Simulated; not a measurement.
The system is Ru.

```
Ru
1.0
     2.70580    0.00000    0.00000
    -1.35290    2.34329    0.00000
     0.00000    0.00000    4.28190
Ru
2
Direct
  0.66667 0.33333 0.75000
  0.33333 0.66667 0.25000
```

Base run:

| Quantity | Value |
| --- | --- |
| Program | unnamed code |
| Functional | PBEsol |
| Potentials or basis | all-electron LAPW, scalar-relativistic |
| Cutoff | 281 eV (chosen from the basis error) |
| Basis error allowed | 0.001 eV/atom |
| k mesh | 11 × 11 × 6 |
| Occupations | fermi-dirac, width 0.05 eV |
| Spin | no spin polarisation |

Its results: pressure -6.2 GPa.

Question: After a change of settings the same cell gave: pressure -12.1 GPa. Which change was it?
A. functional from PBEsol to LDA
B. functional from PBEsol to PBE
C. functional from PBEsol to r2SCAN

Answer: A.

LDA binds more tightly than PBEsol, so the same cell stands under less pressure.

Cost: 4 timed runs behind this (inputs of 2 atoms) took 25 to 29 s of wall time each, on one thread of Arm Neoverse V1. The hosts were shared with other jobs. The program was a development build.
